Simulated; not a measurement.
TlPH₂O₄: field gradients at two levels of theory

Cell: an entry of the Crystallography Open Database (COD), ions relaxed with PBE at fixed cell.

Space group P2_1/c (No. 14); a = 6.5160, b = 4.5180, c = 14.3080 Å, β = 91.76°.

```csv
site,Wyckoff,site symmetry,x,y,z
Tl,4e,1,0.2650,0.0100,0.1310
H5,4e,1,0.7597,0.0232,0.1821
H9,2d,-1,0.5000,0.5000,0.0000
H11,2c,-1,0.0000,0.5000,0.0000
P,4e,1,0.7587,0.4864,0.1212
O17,4e,1,0.6602,0.7302,0.1793
O21,4e,1,0.6074,0.3418,0.0484
O25,4e,1,0.8336,0.2278,0.1897
O29,4e,1,0.9513,0.6097,0.0726
```

One atom of each set is listed.

First run. The numbers come from a DFT calculation (PBE, plane waves and PAW, scalar-relativistic, 420 eV cutoff, Γ-centred 3×5×2 k-points, Fermi–Dirac smearing 0.02 eV).

```json
{"site": "Tl", "V_zz (10²¹ V/m²)": "6.30", "η": "0.62"}
{"site": "H5", "V_zz (10²¹ V/m²)": "1.75", "η": "0.11"}
{"site": "H9", "V_zz (10²¹ V/m²)": "0.57", "η": "0.39"}
{"site": "H11", "V_zz (10²¹ V/m²)": "0.58", "η": "0.43"}
{"site": "P", "V_zz (10²¹ V/m²)": "-2.18", "η": "0.76"}
{"site": "O17", "V_zz (10²¹ V/m²)": "8.35", "η": "0.12"}
{"site": "O21", "V_zz (10²¹ V/m²)": "9.29", "η": "0.46"}
{"site": "O25", "V_zz (10²¹ V/m²)": "10.88", "η": "0.67"}
{"site": "O29", "V_zz (10²¹ V/m²)": "9.39", "η": "0.51"}
```

Second run. The same atoms and settings, except that spin–orbit coupling is included (fully relativistic PAW files).

(1) What does the second run give?

## Answers

(1) 

| site | V_zz | η | change of V_zz |
| --- | --- | --- | --- |
| Tl | 6.64 | 0.63 | +0.34 |
| H5 | 1.75 | 0.10 | 0.00 |
| H9 | 0.57 | 0.39 | 0.00 |
| H11 | 0.58 | 0.43 | 0.00 |
| P | -2.17 | 0.76 | +0.01 |
| O17 | 8.33 | 0.11 | -0.02 |
| O21 | 9.28 | 0.46 | -0.01 |
| O25 | 10.86 | 0.67 | -0.02 |
| O29 | 9.38 | 0.52 | -0.01 |

The largest change of V_zz is on Tl, from 6.30 to 6.64. In per cent, |V_zz| changes by +5 on Tl, 0 on H, 0 on P, 0 on O (all sites that start above 0.5).

Of two timed runs behind this (inputs of 32 atoms), the shorter needed 3 min of wall time and the longer 5.1 min, on one thread of Intel Xeon 6975P-C (Granite Rapids). Launch command: `dft run input.yaml --threads 1 --pin off --max-ram 3072MiB --backend cpu --events-out ev --progress --plain --runs-dir out`. The hosts were shared with other jobs. The program was a development build.
